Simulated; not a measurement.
# CaNi3 (R-3m): band structure with LDA

Aim: the band structure of CaNi3 with LDA.

Everything below comes from runs of the program. Logs are shortened: lines on timing, memory, paths and dates and some standing lists are left out, and cuts for length are marked.

### Step 1. The crystal as given

Symmetry: R-3m, No. 166, trigonal system. The conventional cell has a = 4.977 Å, b = 4.977 Å, c = 23.991 Å, α = 90.00°, β = 90.00°, γ = 120.00°. Around Ni (site symmetry -3m) lie 6 Ni at 2.50 Å. Around Ni (site symmetry 3m) lie 6 Ni at 2.41 to 2.43 Å. Ni (site symmetry m) has 7 Ni at 2.41 to 2.50 Å as nearest neighbours. Ca (site symmetry -3m) is surrounded by 18 Ni at 2.87 to 3.16 Å. Ca (site symmetry 3m) is surrounded by 12 Ni at 2.87 to 3.05 Å and 3 Ca at 3.14 Å.

The cell is a database's computed one.

### Step 2. Band structure, LDA, collinear spin, antiferromagnetic start, moments held on the sites

input.yaml

```yaml
crystal:
  lattice:
    - [2.4885700697, 1.4367765996, 7.997061]
    - [-2.4885700697, 1.4367765996, 7.997061]
    - [0.0, -2.8735531992, 7.997061]
  atoms:
    - { symbol: Ni, position_ang: [0.0, 0.0, 11.9955915], spin: 1.0 }
    - { symbol: Ni, position_ang: [0.0, 0.0, 7.9778679736], spin: -1.0 }
    - { symbol: Ni, position_ang: [0.0, 0.0, 16.0133150264], spin: 1.0 }
    - { symbol: Ni, position_ang: [1.238174351, -0.7148602949, 9.9407786643], spin: -1.0 }
    - { symbol: Ni, position_ang: [0.0, 1.4297205897, 9.9407786643], spin: 1.0 }
    - { symbol: Ni, position_ang: [-1.238174351, -0.7148602949, 9.9407786643], spin: -1.0 }
    - { symbol: Ni, position_ang: [-1.238174351, 0.7148602949, 14.0504043357], spin: 1.0 }
    - { symbol: Ni, position_ang: [0.0, -1.4297205897, 14.0504043357], spin: -1.0 }
    - { symbol: Ni, position_ang: [1.238174351, 0.7148602949, 14.0504043357], spin: 1.0 }
    - { symbol: Ca, position_ang: [0.0, 0.0, 0.0] }
    - { symbol: Ca, position_ang: [0.0, 0.0, 3.3660908479] }
    - { symbol: Ca, position_ang: [0.0, 0.0, 20.6250921521] }
kpoints:
  mp_grid: { grid: [6, 6, 6] }
  band_path:
    path:
      - [0.0, 0.0, 0.0]
      - [0.5, 0.0, 0.0]
      - [0.5, 0.1881858812, -0.1881858812]
    npoints: 10
scf:
  occupations: { method: fermi_dirac, width: 0.025 }
hamiltonian:
  xc: lda
  pseudopotentials: { kind: all_electron, lapw: { basis_error: 0.002 } }
magnetization:
  spin_polarized: true
  spin_locking: { lock_spins: true }
output:
  forces: true
  stress: true
  eigenvalues: true
```

Potentials or basis: all-electron LAPW, scalar-relativistic.

Launch:

```bash
$ dft run input.yaml --threads 8 --pin off --max-ram 24576MiB --backend cpu --events-out ev --progress --plain --runs-dir out
```

The log of the run:

```text
Warning: output.stress: the lock of the moments that magnetization.spin_locking holds to the close lets an SCF meet its threshold on dr2 anywhere within the lock's freeze window, and the stress can move with the moments there: no threshold on dr2 bounds that. The window is the square root of the freeze energy over magnetization.spin_locking.lambda. Set magnetization.spin_locking.freeze_energy_tol to 1e-7 of magnetization.spin_locking.lambda or tighter (1e-7 eV at magnetization.spin_locking.lambda's default), and hold the SCF's own gates tight with it: the threshold on dr2 and, on a non-collinear run, whose gate on the magnetisation can be let go, scf.convergence.magnetization_residual_energy_tol, under 2e-7 eV over the cell's volume in cubic angstroms (a run under these bars is not thereby shown to hold its stress)
Warning: RAYON_NUM_THREADS=8 ignored (pool sized by the plan → 8); use --threads N
LAPW: plane waves up to 9.038 Å⁻¹, error target 2.0e-3 eV per atom; small_component_spin mean_spin; Ca in spheres of 1.203 Å, 18 of its electrons in bands, Dirac shells []; Ni in spheres of 1.203 Å, 18 of its electrons in bands, Dirac shells [] (how accurate: hamiltonian.pseudopotentials.lapw.basis_error, Limitations)
Engine: dft, x86_64-unknown-linux-gnu
Pseudopotentials: kind: all_electron
Pseudopotential: Ni, LAPW, valence charge 18, lapw/all_electron/scalar/gaussian/Ni, Koelling and Harmon's equation, gaussian nucleus
Pseudopotential: Ca, LAPW, valence charge 18, lapw/all_electron/scalar/gaussian/Ca, Koelling and Harmon's equation, gaussian nucleus
Functional definition: SPW92
  exchange = slater_x
  correlation = pw_c
Crystal: 12 atoms, lattice volume = 171.562 Å³
Basis set: ecut = 311.1997607586707 eV, 2135 PW (Γ), FFT grids on a1−a3, a2−a3, a3, exchange–correlation at level 2
Bands: 135, of which v1, the nominal top of the filled ones, is band 108 counted from 1 (107 counted from 0)
Symmetry: 2 space group operations
Space group: Cm (ITA 8), of the structure as read, at distance tolerance 5.6e-5 Å
Magnetic group: BNS 8.32 (UNI 39), of the structure as read, at distance tolerance 5.6e-5 Å
k-points: 68 of 216 (time reversal used)
Non-local potential: Ni, projectors of the file, none
Non-local potential: Ca, projectors of the file, none
Initial density: superposition of atomic densities (chi_scale 0.1, normalization cell, long waves kept (reshape's long-wave potential 0.25 eV rms))
[... 136 lines left out ...]
  E_penalty    = 0.006016  (constraint; not in F)
  E_atoms      = -427179.473634  (free atoms, spherical and without spin; not in F)
  Σ components = -427259.538330   (vs F -427259.538330, Δ=0.00e0)
  Basis errors (estimates in eV, not in F): energy 5.9e-4 per atom: plane waves 4.8e-4 (2.7e-4 summed), levels above the bands 2.6e-138, relativity 5.9e-9, radial functions 1.0e-4, core shells 1.6e-9; eigenvalues (radial functions only) 5.9e-7; not estimated: angular momenta, meshes, grids; target (lapw.basis_error) 2.0e-3; muffin-tin radii Ca 1.203 Å, Ni 1.203 Å
--- Forces (eV/Å), atoms counted from 1 ---
  atom   1  Ni     0.00000000     0.31681160     0.03587325
  atom   2  Ni     0.00000000    -0.03947041     0.09310165
  atom   3  Ni     0.00000000     0.01981448    -0.06090991
  atom   4  Ni    -0.01220091     0.10597524    -0.16011005
  atom   5  Ni    -0.00000000    -0.00819867     0.01356461
  atom   6  Ni     0.01220091     0.10597524    -0.16011005
  atom   7  Ni     0.13328052    -0.17661361     0.00307173
  atom   8  Ni    -0.00000000    -0.13737911     0.22120172
  atom   9  Ni    -0.13328052    -0.17661361     0.00307173
  atom  10  Ca    -0.00000000    -0.00465046     0.00177258
  atom  11  Ca     0.00000000     0.01372638     0.01167181
  atom  12  Ca     0.00000000    -0.01937132    -0.00218684
  max |Σ_I F_I| component: 1.22e-5 eV/Å
--- Stress (GPa, compression-positive) ---
       -5.002577      -0.000000       0.000000
       -0.000000      -3.035586       1.527057
        0.000000       1.527057      -4.218827
  P = ⅓ Tr σ = -4.0857 GPa (-40.857 kbar)
--- Band table (eV; the first three rows and the last of 136) ---
  k-point 0 ↑: bands = ["-391.1541", "-391.0849", "-391.0709", "-312.6279", "-312.6081", "-312.6076", "-312.5502", "-312.5478", "-312.5462", "-312.5356", "-312.5331", "-312.5329", "-89.9572", "-89.9473", "-89.9398", "-89.9309", "-89.7917", "-87.1110", "-87.0891", "-87.0787", "-86.8847", "-51.0061", "-50.9622", "-50.9072", "-50.8453", "-50.8316", "-50.7480", "-50.7370", "-50.7000", "-50.6571", "-50.6517", "-50.5739", "-50.5693", "-50.5478", "-50.4843", "-50.4671", "-48.1236", "-48.0491", "-47.9631", "-47.9225", "-47.9152", "-47.8836", "-47.8686", "-47.8584", "-47.8312", "-47.8053", "-47.6986", "-47.6621", "-25.3689", "-25.3053", "-25.2522", "-6.8573", "-6.8557", "-6.8186", "-6.7062", "-6.6343", "-6.6339", "-6.5470", "-6.5257", "-6.5246", "6.4100", "8.2703", "9.2143", "9.3562", "9.6293", "9.6432", "9.8221", "9.8811", "9.9588", "10.1162", "10.3053", "10.3808", "10.4315", "10.5051", "10.6058", "10.7043", "10.7418", "10.8636", "10.8858", "11.0421", "11.1221", "11.1439", "11.1925", "11.2634", "11.3309", "11.4607", "11.5373", "11.7579", "11.8532", "12.3320", "12.4406", "12.5844", "12.6813", "12.9633", "13.0714", "13.1242", "13.4233", "13.4517", "13.5791", "13.6141", "13.7231", "13.7976", "13.8233", "13.9445", "14.0446", "14.1127", "14.3343", "14.4649", "14.5994", "14.7852", "14.9619", "15.3785", "15.4102", "15.5436", "15.6371", "15.6585", "15.7581", "15.7847", "15.8027", "16.7407", "16.7848", "17.1452", "19.5161", "20.0165", "20.0230", "20.4117", "20.8805", "20.8912", "21.1596", "21.1715", "21.3436", "21.5185", "21.6844", "21.8740", "21.9258"]
  k-point 1 ↑: bands = ["-391.1541", "-391.0849", "-391.0709", "-312.6279", "-312.6081", "-312.6076", "-312.5502", "-312.5478", "-312.5462", "-312.5356", "-312.5331", "-312.5329", "-89.9572", "-89.9473", "-89.9398", "-89.9309", "-89.7917", "-87.1110", "-87.0891", "-87.0787", "-86.8847", "-51.0062", "-50.9608", "-50.9087", "-50.8452", "-50.8308", "-50.7480", "-50.7372", "-50.6998", "-50.6571", "-50.6517", "-50.5737", "-50.5691", "-50.5477", "-50.4843", "-50.4671", "-48.1238", "-48.0493", "-47.9632", "-47.9225", "-47.9152", "-47.8836", "-47.8686", "-47.8586", "-47.8313", "-47.8056", "-47.6987", "-47.6623", "-25.3622", "-25.3050", "-25.2588", "-6.8858", "-6.8678", "-6.7875", "-6.7264", "-6.6375", "-6.6346", "-6.5407", "-6.5191", "-6.5136", "6.6535", "8.3993", "9.2860", "9.3748", "9.6116", "9.7554", "9.8625", "9.9855", "9.9948", "10.1131", "10.2832", "10.4000", "10.4737", "10.5262", "10.5903", "10.7310", "10.7318", "10.8458", "10.9001", "10.9516", "11.0599", "11.1438", "11.1783", "11.2477", "11.3734", "11.4593", "11.5318", "11.7630", "11.8216", "12.1307", "12.4025", "12.5981", "12.6052", "12.8508", "12.9980", "13.0645", "13.1373", "13.4121", "13.4129", "13.5100", "13.6180", "13.6717", "13.7044", "13.9213", "13.9414", "14.0003", "14.0274", "14.2763", "14.2815", "14.3715", "15.0957", "15.1797", "15.3285", "15.7094", "15.7831", "15.9273", "16.1162", "16.2712", "16.3918", "16.8692", "17.1536", "17.4066", "19.5318", "19.8941", "19.9335", "20.0858", "20.3266", "20.3640", "20.6132", "20.7360", "21.2747", "21.7008", "21.7817", "21.8904", "22.2815"]
  k-point 2 ↑: bands = ["-391.1541", "-391.0849", "-391.0709", "-312.6279", "-312.6081", "-312.6076", "-312.5502", "-312.5478", "-312.5462", "-312.5356", "-312.5331", "-312.5329", "-89.9571", "-89.9473", "-89.9398", "-89.9309", "-89.7917", "-87.1110", "-87.0891", "-87.0787", "-86.8847", "-51.0063", "-50.9580", "-50.9117", "-50.8451", "-50.8293", "-50.7480", "-50.7377", "-50.6994", "-50.6570", "-50.6517", "-50.5734", "-50.5688", "-50.5476", "-50.4843", "-50.4671", "-48.1242", "-48.0497", "-47.9634", "-47.9225", "-47.9152", "-47.8837", "-47.8686", "-47.8590", "-47.8314", "-47.8063", "-47.6990", "-47.6626", "-25.3456", "-25.3039", "-25.2758", "-6.9112", "-6.8900", "-6.7717", "-6.7527", "-6.6443", "-6.6353", "-6.5256", "-6.5082", "-6.4936", "7.3029", "8.7243", "9.2426", "9.4212", "9.7234", "9.9112", "9.9147", "10.0615", "10.0898", "10.1619", "10.3205", "10.4486", "10.5093", "10.5349", "10.5977", "10.6706", "10.7616", "10.7929", "10.8292", "10.9636", "10.9912", "11.0397", "11.1424", "11.2032", "11.3708", "11.4531", "11.5102", "11.5296", "11.7795", "11.9239", "12.2829", "12.4033", "12.5184", "12.5844", "12.8148", "12.8479", "12.9055", "13.0805", "13.1010", "13.2353", "13.3873", "13.4843", "13.5116", "13.6159", "13.8878", "13.9415", "14.0636", "14.2123", "14.2283", "14.3649", "14.9759", "15.0421", "15.3928", "15.6133", "15.9899", "15.9924", "16.6743", "16.9551", "17.0294", "17.0531", "17.3211", "18.0497", "18.9866", "19.1974", "19.5115", "19.7060", "20.0441", "20.0930", "20.3445", "20.5530", "21.3616", "21.8261", "22.2142", "22.5669", "22.9029"]
  k-point 67 ↓: bands = ["-391.1543", "-391.0921", "-391.0727", "-312.6278", "-312.6085", "-312.6078", "-312.5558", "-312.5548", "-312.5537", "-312.5371", "-312.5366", "-312.5334", "-89.9814", "-89.9290", "-89.9173", "-89.7621", "-87.1360", "-87.1227", "-87.1042", "-87.0801", "-86.9981", "-50.9864", "-50.9704", "-50.8667", "-50.8249", "-50.7271", "-50.6826", "-50.6797", "-50.6491", "-50.5732", "-50.5533", "-50.4318", "-50.4307", "-48.1254", "-48.0785", "-48.0181", "-47.9940", "-47.9787", "-47.9670", "-47.9058", "-47.9002", "-47.8926", "-47.8832", "-47.8742", "-47.8704", "-47.8422", "-47.7973", "-47.7949", "-25.3862", "-25.3127", "-25.2650", "-6.8829", "-6.8798", "-6.8405", "-6.6811", "-6.6331", "-6.6327", "-6.5798", "-6.5487", "-6.5483", "6.8503", "7.4147", "9.2953", "9.5134", "9.6737", "9.8839", "9.9128", "10.1506", "10.2451", "10.2688", "10.3585", "10.5403", "10.5660", "10.5720", "10.7232", "10.7810", "10.9504", "11.1766", "11.2168", "11.3321", "11.5200", "11.6777", "11.7124", "11.8326", "11.8987", "12.2490", "12.4732", "12.5403", "12.8138", "12.8195", "12.9883", "13.0933", "13.1224", "13.1499", "13.1884", "13.2971", "13.4695", "13.4739", "13.5027", "13.6475", "13.7049", "13.8888", "13.9496", "13.9815", "14.1530", "14.2018", "14.3432", "14.3777", "14.5676", "14.6615", "14.9367", "14.9465", "15.2786", "15.4319", "15.4639", "15.8369", "15.9506", "16.2201", "16.2278", "16.8948", "16.9268", "17.1656", "19.0298", "19.7095", "19.7197", "20.3532", "20.3642", "21.2148", "21.3543", "21.3604", "21.4212", "21.9928", "22.0517", "22.6229", "22.6403"]
```

It took 41 min on 8 threads of AMD EPYC 7R43 (Zen 3), shared host; peak memory 6.4 GiB.

Results:

```yaml
Free_energy: -427259.5383 eV
Largest_force: 0.319 eV/Å
Band_gap_along_the_path: none (metal or under the smearing width)
Net_moment: 0.82 μB per cell
Absolute_moment: 9.57 μB per cell
Site_moments: Ni +1.00, -1.00; Ca -0.00, -0.01, -0.04 μB
```

Forces in eV/Å, atoms in the order of the input:
```
Ni   0.000  0.317  0.036
Ni   0.000 -0.039  0.093
Ni   0.000  0.020 -0.061
Ni  -0.012  0.106 -0.160
Ni   0.000 -0.008  0.014
Ni   0.012  0.106 -0.160
Ni   0.133 -0.177  0.003
Ni   0.000 -0.137  0.221
Ni  -0.133 -0.177  0.003
Ca   0.000 -0.005  0.002
Ca   0.000  0.014  0.012
Ca   0.000 -0.019 -0.002
```

Levels at the corners of the path, in eV from the Fermi level:
Spin up:
```tsv
point	band 107	band 108	band 109	band 110	band 111	band 112
Γ	0.13	0.26	0.39	0.58	0.76	1.17
L	-0.35	-0.27	0.01	0.32	0.61	0.95
B1	-0.34	-0.23	-0.16	-0.01	0.36	0.66
```
Spin down:
```
point  band 105  band 106  band 107  band 108  band 109  band 110  band 111  band 112
    Γ     -0.13      0.04      0.22      0.23      0.60      0.71      0.80      1.17
    L     -0.38     -0.29     -0.20     -0.15      0.15      0.60      0.77      0.97
   B1     -0.35     -0.32     -0.22     -0.09     -0.04      0.08      0.42      0.94
```

Caveat: the SCF stop doesn't bound the stress; each atom's moment is held at its typed value, so this isn't a free magnetic state.
